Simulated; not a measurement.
## Relativistic treatment of LaSe

```xyz
2
Lattice="0.0000 3.0240 3.0240 3.0240 0.0000 3.0240 3.0240 3.0240 0.0000" Properties=species:S:1:pos:R:3 pbc="T T T"
La    0.0000    0.0000    0.0000
Se    3.0240    3.0240    3.0240
```

Atom numbers follow the list: La1, Se2.

Conventional cell: a = 6.048 Å, b = 6.048 Å, c = 6.048 Å, α = 90.00°, β = 90.00°, γ = 90.00°. La (atom 1) has 6 Se at 3.02 Å as nearest neighbours. Around Se (atom 2) lie 6 La at 3.02 Å.

The cell is COD entry 1537354, as deposited and not checked against the literature; nothing was relaxed.

One fixed cell is solved with PBE by LAPW (all electrons) under different relativistic treatments. Pressure is positive in compression.

Sampling and basis: a Γ-centred 7×7×7 k mesh, Fermi–Dirac smearing of 0.02 eV, basis error target 0.25 meV/atom, no spin polarisation.

```tsv
setting	P (GPa)	lowest level at Γ above −25 eV, from the valence-band top or, without a gap, the Fermi level (eV)
scalar-relativistic	2.17	?
non-relativistic	4.65	-15.36
with spin–orbit coupling	2.15	?
```

Task: Give the missing entry: row "scalar-relativistic", column "lowest level at Γ above −25 eV, from the valence-band top or, without a gap, the Fermi level (eV)".

Result: -16.92.

Task: Fill in "lowest level at Γ above −25 eV, from the valence-band top or, without a gap, the Fermi level (eV)" for the row "with spin–orbit coupling".

Result: -18.63.

Time and hardware: 3 timed runs behind this (inputs of 2 atoms) took 12 s to 1.9 min of wall time each, on one thread (processor not recorded). The program was a development build.
